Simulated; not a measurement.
# TiPt (Pm-3m): convergence with k mesh

Aim: find how far k mesh must go before the results for TiPt settle, at r2SCAN. This setting moves, with any that are tied to it; all else stays.

Everything below comes from runs of the program. Logs are shortened: lines on timing, memory, paths and dates and some standing lists are left out, and cuts for length are marked.

### 1 Starting point

It takes space group Pm-3m (No. 221, cubic). The conventional cell has a = 3.192 Å, b = 3.192 Å, c = 3.192 Å, α = 90.00°, β = 90.00°, γ = 90.00°. Around Pt (site symmetry m-3m) lie 8 Ti at 2.76 Å. Ti (site symmetry m-3m) has 8 Pt at 2.76 Å as nearest neighbours.

### 2 With k mesh 3 × 3 × 3

Contents of input.yaml:

```yaml
crystal:
  lattice:
    - [3.192, 0.0, 0.0]
    - [0.0, 3.192, 0.0]
    - [0.0, 0.0, 3.192]
  atoms:
    - { symbol: Pt, position: [0.0, 0.0, 0.0] }
    - { symbol: Ti, position: [0.5, 0.5, 0.5] }
hamiltonian:
  xc: r2scan
  pseudopotentials: { kind: paw }
kpoints:
  mp_grid: { grid: [3, 3, 3] }
scf:
  occupations: { method: fermi_dirac, width: 0.1 }
output:
  forces: true
  stress: true
  eigenvalues: true
```

Potentials or basis: built-in PAW.

Run with:

```
$ dft run input.yaml --threads 2 --pin off --max-ram 5632MiB --backend cpu --events-out ev --progress --plain --runs-dir out
```

Wall time 1.4 s (2 threads of AMD EPYC (Zen 3), shared host); peak memory 0.36 GiB.

What came out:

```
Free energy            : -15042.8425 eV
Pressure               : -7.3 GPa
Band gap on the k mesh : none (metal or under the smearing width)
```

### 3 With k mesh 4 × 4 × 4

input.yaml, as its differences from that of step 2:

```diff
@@ -12,3 +12,3 @@
 kpoints:
-  mp_grid: { grid: [3, 3, 3] }
+  mp_grid: { grid: [4, 4, 4] }
 scf:
```

Potentials or basis: built-in PAW.

Run with:

```
$ dft run input.yaml --threads 2 --pin off --max-ram 5632MiB --backend cpu --events-out ev --progress --plain --runs-dir out
```

Wall time 1.6 s (2 threads of AMD EPYC (Zen 3), shared host); peak memory 0.37 GiB.

What came out:

```
Free energy            : -15042.9572 eV
Pressure               : -5.2 GPa
Band gap on the k mesh : none (metal or under the smearing width)
```

### 4 With k mesh 5 × 5 × 5

input.yaml, as its differences from that of step 3:

```diff
@@ -12,3 +12,3 @@
 kpoints:
-  mp_grid: { grid: [4, 4, 4] }
+  mp_grid: { grid: [5, 5, 5] }
 scf:
```

Run with:

```
$ dft run input.yaml --threads 2 --pin off --max-ram 5632MiB --backend cpu --events-out ev --progress --plain --runs-dir out
```

Run time: 2.1 s. Hardware: 2 threads of AMD EPYC (Zen 3), shared host; peak memory 0.37 GiB.

Results:

| Item | Value |
| --- | --- |
| Free energy | -15042.7813 eV |
| Pressure | -4.0 GPa |
| Band gap on the k mesh | none (metal or under the smearing width) |

### 5 With k mesh 6 × 6 × 6

input.yaml, as its differences from that of step 4:

```diff
@@ -12,3 +12,3 @@
 kpoints:
-  mp_grid: { grid: [5, 5, 5] }
+  mp_grid: { grid: [6, 6, 6] }
 scf:
```

Run with:

```
$ dft run input.yaml --threads 2 --pin off --max-ram 5632MiB --backend cpu --events-out ev --progress --plain --runs-dir out
```

Wall time 2.1 s (2 threads of AMD EPYC (Zen 3), shared host); peak memory 0.38 GiB.

Results:

| Quantity | Value |
| --- | --- |
| Free energy | -15042.8854 eV |
| Pressure | -5.7 GPa |
| Band gap on the k mesh | none (metal or under the smearing width) |

### 6 With k mesh 8 × 8 × 8

input.yaml, as its differences from that of step 5:

```diff
@@ -12,3 +12,3 @@
 kpoints:
-  mp_grid: { grid: [6, 6, 6] }
+  mp_grid: { grid: [8, 8, 8] }
 scf:
```

Potentials or basis: built-in PAW.

Run with:

```
$ dft run input.yaml --threads 2 --pin off --max-ram 5632MiB --backend cpu --events-out ev --progress --plain --runs-dir out
```

Run time: 3.1 s. Hardware: 2 threads of AMD EPYC (Zen 3), shared host; peak memory 0.4 GiB.

The run converged. Its results:

```yaml
Free_energy: -15042.8632 eV
Pressure: -5.2 GPa
Band_gap_on_the_k_mesh: none (metal or under the smearing width)
```

### 7 With k mesh 9 × 9 × 9

input.yaml, as its differences from that of step 6:

```diff
@@ -12,3 +12,3 @@
 kpoints:
-  mp_grid: { grid: [8, 8, 8] }
+  mp_grid: { grid: [9, 9, 9] }
 scf:
```

Run with:

```
$ dft run input.yaml --threads 2 --pin off --max-ram 5632MiB --backend cpu --events-out ev --progress --plain --runs-dir out
```

Wall time 2.8 s (2 threads of AMD EPYC (Zen 3), shared host); peak memory 0.4 GiB.

Results (log left out):

* Free energy: -15042.8718 eV
* Pressure: -5.3 GPa
* Band gap on the k mesh: none (metal or under the smearing width)

### 8 With k mesh 11 × 11 × 11

input.yaml, as its differences from that of step 7:

```diff
@@ -12,3 +12,3 @@
 kpoints:
-  mp_grid: { grid: [9, 9, 9] }
+  mp_grid: { grid: [11, 11, 11] }
 scf:
```

Run with:

```
$ dft run input.yaml --threads 2 --pin off --max-ram 5632MiB --backend cpu --events-out ev --progress --plain --runs-dir out
```

Wall time 4.4 s (2 threads of AMD EPYC (Zen 3), shared host); peak memory 0.42 GiB.

It converged, with:

- Free energy: -15042.8667 eV
- Pressure: -5.3 GPa
- Band gap on the k mesh: none (metal or under the smearing width)

### 9 With k mesh 14 × 14 × 14

input.yaml, as its differences from that of step 8:

```diff
@@ -12,3 +12,3 @@
 kpoints:
-  mp_grid: { grid: [11, 11, 11] }
+  mp_grid: { grid: [14, 14, 14] }
 scf:
```

Potentials or basis: built-in PAW.

Run with:

```
$ dft run input.yaml --threads 2 --pin off --max-ram 5632MiB --backend cpu --events-out ev --progress --plain --runs-dir out
```

Output:

```text
Warning: RAYON_NUM_THREADS=2 ignored (pool sized by the plan → 2); use --threads N
Engine: dft, x86_64-unknown-linux-gnu
Pseudopotentials: kind: paw
Pseudopotential: Pt, paw, valence charge 18, recommended cutoff 500 eV (meta_gga), Pt.paw
Pseudopotential: Ti, paw, valence charge 12, recommended cutoff 500 eV (meta_gga), Ti.paw
Functional definition: r2SCAN
  parameter k0 = 0.174
  parameter k1 = 0.065
  parameter a1 = 4.9479
  exchange = r2scan_x(k0 = k0, k1 = k1, a1 = a1)
  correlation = r2scan_c
Crystal: 2 atoms, lattice volume = 32.523 Å³
Basis set: ecut = 500 eV, 799 PW (Γ), exchange–correlation on 96×96×96 points (64 copies of the dense FFT grid, shifted against one another)
Bands: 19, of which v1, the nominal top of the filled ones, is band 15 counted from 1 (14 counted from 0)
Symmetry: 48 space group operations
Space group: Pm-3m (ITA 221), of the structure as read, at distance tolerance 3.2e-5 Å
k-points: 120 of 2744
Non-local potential: Pt, projectors of the file, l = 0: 3, l = 1: 2, l = 2: 2, l = 3: 1
Non-local potential: Ti, projectors of the file, l = 0: 3, l = 1: 2, l = 2: 3, l = 3: 1
PAW form: soft (Blöchl's): semilocal exchange-correlation on the pseudo side does not see the compensation charge
PAW frozen core: Pt, regenerated for the run's functional (the file was generated under x = pbe(κ = 0.804, μ = 0.2195149727645171), c = pbe(β = 0.06672455060314922))
PAW frozen core: Ti, regenerated for the run's functional (the file was generated under x = pbe(κ = 0.804, μ = 0.2195149727645171), c = pbe(β = 0.06672455060314922))
PAW one-centre angular grid: Pt, 590 points (default); XC on 160 Gauss nodes
PAW one-centre angular grid: Ti, 590 points (default); XC on 160 Gauss nodes
Initial density: superposition of atomic densities (neutral atoms: chi_scale 0, normalization atom), corrected by the library's trained network
Initial wavefunctions: pseudopotential atomic-orbital guess
Functional: x = r2scan, c = r2scan; τ floored in thin density (d = 2e-4 eV/Å³)
SCF iter   1: F=—  HF=-15042.927144 eV  |F-HF|=—  |Δ(HF+E_count)|=         —  Δρ=3.37e-2  dr2=6.29e-1  dr2_τ=5.05e-2  ethr=1.77e-3  ⟨swp⟩=4.5  Hψ=8958  notcnv=0
preconditioner: auto → none  [metal: Δε(μ)=0.010 eV  Ē_g=5.484 eV  σ=0.100 eV  W_gap=0.02  n_scr=6 (ndim 8)  ℏωp=24.4 eV  f_vac=0.000  D(μ)=2.37/eV (n_scr^D=26)  sad-step TF]
SCF iter   2: F=—  HF=-15042.866814 eV  |F-HF|=—  |Δ(HF+E_count)|=   6.03e-2  Δρ=1.21e-2  dr2=5.18e-2  dr2_τ=3.62e-2  ethr=1.77e-3  ⟨swp⟩=2.0  Hψ=3519  notcnv=0
SCF iter   3: F=—  HF=-15042.868004 eV  |F-HF|=—  |Δ(HF+E_count)|=   1.19e-3  Δρ=3.19e-3  dr2=1.85e-3  dr2_τ=3.23e-4  ethr=1.73e-4  ⟨swp⟩=2.1  Hψ=2924  notcnv=0
SCF iter   4: F=—  HF=-15042.869274 eV  |F-HF|=—  |Δ(HF+E_count)|=   1.27e-3  Δρ=1.55e-3  dr2=1.30e-3  dr2_τ=1.47e-4  ethr=6.17e-6  ⟨swp⟩=2.0  Hψ=4255  notcnv=0
SCF iter   5: F=—  HF=-15042.869126 eV  |F-HF|=—  |Δ(HF+E_count)|=   1.48e-4  Δρ=3.24e-4  dr2=2.08e-5  dr2_τ=3.25e-6  ethr=4.33e-6  ⟨swp⟩=2.0  Hψ=2919  notcnv=0
SCF iter   6: F=—  HF=-15042.869138 eV  |F-HF|=—  |Δ(HF+E_count)|=   1.16e-5  Δρ=1.45e-4  dr2=1.40e-5  dr2_τ=8.14e-7  ethr=6.94e-8  ⟨swp⟩=2.0  Hψ=3160  notcnv=0
SCF iter   7: F=—  HF=-15042.869136 eV  |F-HF|=—  |Δ(HF+E_count)|=   1.28e-6  Δρ=5.26e-5  dr2=1.78e-6  dr2_τ=1.55e-8  ethr=4.68e-8  ⟨swp⟩=1.1  Hψ=2293  notcnv=0
SCF iter   8: F=-15042.869136 eV  HF=-15042.869136 eV  |F-HF|=1.49e-8  |Δ(HF+E_count)|=   1.62e-7  Δρ=5.78e-6  dr2=2.04e-8  dr2_τ=2.37e-10  ethr=3.33e-10  ⟨swp⟩=3.0  Hψ=7762  notcnv=0
SCF 1 converged in 8 iterations: F = -15042.869136 eV  dr2 = 2.04e-8
SCF converged after 8 iterations
Free energy (F): -15042.869136 eV
Harris-Foulkes:  -15042.869136 eV  (|F-HF|=1.49e-8)
Internal energy: -15042.778081 eV  (E = F + TS)
E sigma→0 (E₀):  -15042.823609 eV
Entropy (-TS):   -0.091055 eV (-45.527 meV/atom)
Fermi energy:    18.332177 eV
--- Per-component energies (eV) ---
  E_band       = -364.321641
  E_kinetic    = 909.295701
  E_local      = -2442.338297  (includes V_loc(G=0)·N_el)
  E_nonlocal   = 207.059645
  E_hartree    = 940.060615
  E_xc         = -343.996737
  E_vxc        = -472.438173  (∫ρ·V_xc dr)
  E_paw        = -10535.869772  (= ΣΔE_a)
  E_vpaw       = -477.305467  (= ΣTr[D̂ρ^β])
  E_aug_tail   = 0.000239  (compensation charges beyond the density's cutoff)
  E_vtau       = 31.285836  (kinetic-family band-sum trace: ∫τ·v_τ [+ j·A + Jᵃ·Aᵃ] dr)
  E_ewald      = -3776.504524
  E_core_change = -0.484952  (= ΣΔE_core)
  E_smearing   = -0.091055  (= −TS)
  E_closure    = 0.000000  (closes the sum)
  Σ components = -15042.869136   (vs F -15042.869136, Δ=0.00e0)
--- Forces (eV/Å), atoms counted from 1 ---
  atom   1  Pt    -0.00000000     0.00000000    -0.00000000
  atom   2  Ti     0.00000000     0.00000000    -0.00000000
  max |Σ_I F_I| component: 4.51e-29 eV/Å
--- Stress (GPa, compression-positive) ---
       -5.281604       0.000000       0.000000
        0.000000      -5.281604       0.000000
        0.000000       0.000000      -5.281604
  P = ⅓ Tr σ = -5.2816 GPa (-52.816 kbar)
--- Band table (eV; the first three rows and the last of 120) ---
  k-point 0: bands = ["-82.5936", "-41.8293", "-36.1788", "-36.1788", "-36.1788", "-16.9183", "-16.9183", "-16.9183", "9.2147", "12.4563", "12.4563", "15.1744", "15.1744", "15.1744", "19.0351", "19.0351", "20.5769", "20.5769", "20.5769"]
  k-point 1: bands = ["-82.5936", "-41.8289", "-36.1813", "-36.1786", "-36.1786", "-16.9265", "-16.9181", "-16.9181", "9.3155", "12.4953", "12.5203", "15.1508", "15.1508", "15.1978", "18.9626", "19.0582", "20.4148", "20.4148", "20.5378"]
  k-point 2: bands = ["-82.5933", "-41.8275", "-36.1882", "-36.1778", "-36.1778", "-16.9493", "-16.9172", "-16.9172", "9.6102", "12.6088", "12.7053", "15.0855", "15.0855", "15.2651", "18.7558", "19.1119", "20.0206", "20.0206", "20.4267"]
  k-point 119: bands = ["-82.5891", "-41.7898", "-36.2244", "-36.2244", "-36.2244", "-17.0447", "-17.0447", "-17.0447", "13.3143", "13.3143", "13.3143", "16.2766", "16.2766", "16.2766", "16.7791", "16.7791", "20.6405", "20.6405", "22.3561"]
```

It took 8.2 s on 2 threads of AMD EPYC (Zen 3), shared host; peak memory 0.46 GiB.

Results:

* Free energy: -15042.8691 eV
* Pressure: -5.3 GPa
* Band gap on the k mesh: none (metal or under the smearing width)

### 10 Summary

| k mesh | energy less the tightest run, at zero smearing (meV/atom) | pressure (GPa) | SCF cycles | CPU time (s) | peak memory (GiB) |
| --- | --- | --- | --- | --- | --- |
| 3 × 3 × 3 | 24.93 | -7.27 | 7 | 2.5 | 0.36 |
| 4 × 4 × 4 | -40.44 | -5.18 | 8 | 2.8 | 0.37 |
| 5 × 5 × 5 | 50.18 | -4.01 | 9 | 3.6 | 0.37 |
| 6 × 6 × 6 | -4.38 | -5.74 | 7 | 3.6 | 0.38 |
| 8 × 8 × 8 | 4.27 | -5.22 | 9 | 5.7 | 0.4 |
| 9 × 9 × 9 | -1.02 | -5.31 | 8 | 4.9 | 0.4 |
| 11 × 11 × 11 | 2.26 | -5.29 | 8 | 7.9 | 0.42 |
| 14 × 14 × 14 | 0.00 | -5.28 | 8 | 15 | 0.46 |

Against the tightest run, the pressure stays within 0.1 GPa from 8 × 8 × 8 on. Not settled before the last step: the energy (to 1 meV/atom). Meshes of other sizes hit other points, so gaps and Fermi surfaces needn't settle smoothly. The tightest run that finished is the yardstick and may itself not be fully converged.

Caveats: the PAW data sets come from PBE, with cores solved anew for the run's functional, which leaves a small shift of forces and pressure.
